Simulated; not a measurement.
ScHg: enthalpy against pressure

ScHg, Pm-3m, a = 3.499 Å. The structure is a COD entry; whether it is the stable form wasn't checked. The program: r2SCAN, PAW, 500 eV, Γ-centred 12×12×12 mesh on 2 atoms, Gaussian smearing 0.10 eV; no spin polarisation. Cell and atoms are relaxed at each pressure, and no other structure is tried, so the rows at high pressure may lie past a change of phase. y is the enthalpy over the state at zero pressure; there V0 = 21.413 Å³/atom. The pressures are the targets, met within 0.05 GPa.

| P (GPa) | y (eV/atom) |
| --- | --- |
| -3.0 | -0.4081 |
| 0.0 | 0.0000 |
| 3.0 | 0.3942 |
| 8.0 | 1.0262 |
| 15.0 | ? |
| 30.0 | 3.5576 |
| 60.0 | 6.5998 |

Task: Fit y = c1 P + c2 P² + c3 P³ to the other rows, say what c1 and c2 mean, and predict the missing value.

Result: Least squares on the rows shown. y = 0.13304 P − 0.00058015 P² + 3.2698×10⁻⁶ P³. Since dH/dP = V, c1 is V0: 0.13304 eV/GPa × 160.2 = 21.313 Å³ against 21.413; c2 = −V0/(2B0) gives B0 = 115 GPa, where a Birch–Murnaghan fit to the volumes of the same runs (not shown) gives 87 GPa: a cubic over this range folds the higher terms into c2. Above P = −c2/(3 c3) = 59 GPa the cubic's slope, the volume, would rise with pressure, so the form fails there. At P = 15.0 the fit asked for gives 1.8761 eV/atom. The run gave 1.8691 eV/atom, so the fit is 0.0070 eV/atom too high, 0.1 % of the span of the series, against an rms of 0.0020 eV/atom on the fitted rows. With a term in P⁴ added, a fit to the same known rows predicts 1.8675 eV/atom, so most of the miss is curvature that the known rows already hold.

The mesh isn't the same in all rows (12×12×12, 14×14×14). Spin–orbit coupling is left out, which can shift energies with elements as heavy as these.

Cost: 7 of the runs behind this (inputs of 2 atoms) needed 37 to 44 s of wall time each (median 38 s), on one thread of Arm Neoverse V1 or Arm Neoverse V2. Among them: r2SCAN cell relaxation, 38 s. Launch command: `dft run input.yaml --threads 1 --pin off --max-ram 2560MiB --backend cpu --events-out ev --progress --plain --runs-dir out`. The hosts were shared, so the times are rough. The program was a development build.
